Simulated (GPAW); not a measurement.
HgTe (Coloradoite):

```
Hg Te
1.0
     0.00000    3.21450    3.21450
     3.21450    0.00000    3.21450
     3.21450    3.21450    0.00000
Hg Te
1 1
Cartesian
  0.0000 0.0000 0.0000
  4.8217 4.8217 4.8217
```

| Item | Value |
| --- | --- |
| Program | GPAW 26.7.0 |
| Task | relaxation of cell and atoms |
| Functional | PBE |
| Dispersion | D3(BJ)+ATM |
| Potentials or basis | GPAW PAW data sets (gpaw-data 1.2.1) |
| Cutoff | 600 eV |
| Basis | pw |
| k mesh | 7 × 7 × 7 |
| Occupations | fermi-dirac, width 0.05 eV |
| Spin | no spin polarisation |

At the start: pressure 2.7 GPa; volume 33.22 Å³/atom.

Q: Where does the relaxation end?

A: Over 4 steps the energy falls by 15.7 meV/atom and the volume is 35.19 Å³/atom (+5.9 %); space group F-43m (No. 216, to 0.05 Å).

The path:
| step | energy change (eV) | largest force (eV/Å) | pressure (GPa) | volume (Å³) |
| --- | --- | --- | --- | --- |
| 1 | 0.0000 | 0.0000 | 2.67 | 66.43 |
| 2 | -0.0117 | 0.0000 | 2.06 | 67.22 |
| 3 | -0.0313 | 0.0000 | 0.16 | 70.12 |
| 4 | -0.0315 | 0.0000 | 0.01 | 70.37 |

Final structure:
```yaml
crystal:
  lattice:
    - [0.00000, 3.27686, 3.27686]
    - [3.27686, 0.00000, 3.27686]
    - [3.27686, 3.27686, 0.00000]
  atoms:
    - { symbol: Hg, position: [0.00000, 0.00000, 0.00000] }
    - { symbol: Te, position: [0.75000, 0.75000, 0.75000] }
```

Caveat: the real-space grid changes only in steps as the cell moves; pairwise dispersion overbinds metals, which lowers pressure and volume.

Time and hardware: the GPAW run behind this (2 atoms in its input) took 38 s (wall time) on one thread of Intel Xeon 6975P-C (Granite Rapids). The host was shared, so the time is rough.
